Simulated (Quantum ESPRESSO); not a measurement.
# TiNi: phonons with PBE

TiNi:

```
Ni Ti
1.0
     2.98807    0.00000    0.00000
     0.00000    2.98807    0.00000
     0.00000    0.00000    2.98807
Ni Ti
1 1
Direct
  0.00000 0.00000 0.00000
  0.50000 0.50000 0.50000
```

The cell comes from a database or a generator and needn't be the stable form of this composition.

```
Program             : Quantum ESPRESSO 7.5
Task                : phonons
Functional          : PBE
Potentials or basis : GBRV 1.5 PBE
Cutoff              : 612 eV
Density cutoff      : 4898 eV
k mesh              : 9 × 9 × 9
Occupations         : cold, width 0.136 eV
Spin                : collinear spin, ferromagnetic start
Starting moments    : [1.0, 1.0] μB
Mixing beta         : 0.3
Most SCF iterations : 120
SCF threshold       : 4e-10 Ry
```

| Property | Result |
| --- | --- |
| Relaxed volume | 13.62 Å³/atom |
| Relaxed cell | a = 3.009 Å, b = 3.009 Å, c = 3.009 Å, α = 90.00°, β = 90.00°, γ = 90.00° |
| Space group after relaxing (to 0.05 Å) | Pm-3m (No. 221) |
| Pressure after relaxing | 0.1 GPa |
| Band gap on the k mesh | none (metal or under the smearing width) |
| Net moment | 0.00 μB per cell |
| Absolute moment | 0.00 μB per cell |
| Valence electrons inside the program's atomic spheres | Ni 16.98; Ti 10.00 |
| Highest phonon frequency at Γ | 205 cm⁻¹ |

Step by step:
```csv
step,energy change (eV),largest force (eV/Å),pressure (GPa),volume (Å³)
1,0.0000,0.0000,3.53,26.68
2,-0.0059,0.0000,0.47,27.16
3,-0.0060,0.0000,-0.03,27.24
4,-0.0060,0.0000,0.00,27.23
```

Final structure:
```xyz
2
Lattice="3.0086 0.0000 0.0000 0.0000 3.0086 0.0000 0.0000 0.0000 3.0086" Properties=species:S:1:pos:R:3 pbc="T T T"
Ni    0.0000    0.0000    0.0000
Ti    1.5043    1.5043    1.5043
```

Levels at points of the mesh, in eV from the Fermi level:
Spin up:
| k point | band 12 | band 13 | band 14 | band 15 | band 16 | band 17 | band 18 | band 19 |
| --- | --- | --- | --- | --- | --- | --- | --- | --- |
| (0.00, 0.00, 0.00) | -1.98 | -1.98 | -1.98 | 0.42 | 0.42 | 2.52 | 2.52 | 2.52 |
Spin down:
| k point | band 12 | band 13 | band 14 | band 15 | band 16 | band 17 | band 18 | band 19 |
| --- | --- | --- | --- | --- | --- | --- | --- | --- |
| (0.00, 0.00, 0.00) | -1.98 | -1.98 | -1.98 | 0.42 | 0.42 | 2.52 | 2.52 | 2.52 |

Phonon frequencies in cm⁻¹ (negative: imaginary):
```
              q point        frequencies
(0.000, 0.000, 0.000)  2 2 2 205 205 205
```

Optical modes at Γ, degenerate ones joined:
```
cm⁻¹  components  symmetry  active in
 205           3       T1u         IR
```

It took 9.4 min on 1 thread of Arm Neoverse V1, on a shared host, peak memory 0.13 GiB.

Caveat: the mesh is thin for the phonons of a metal.
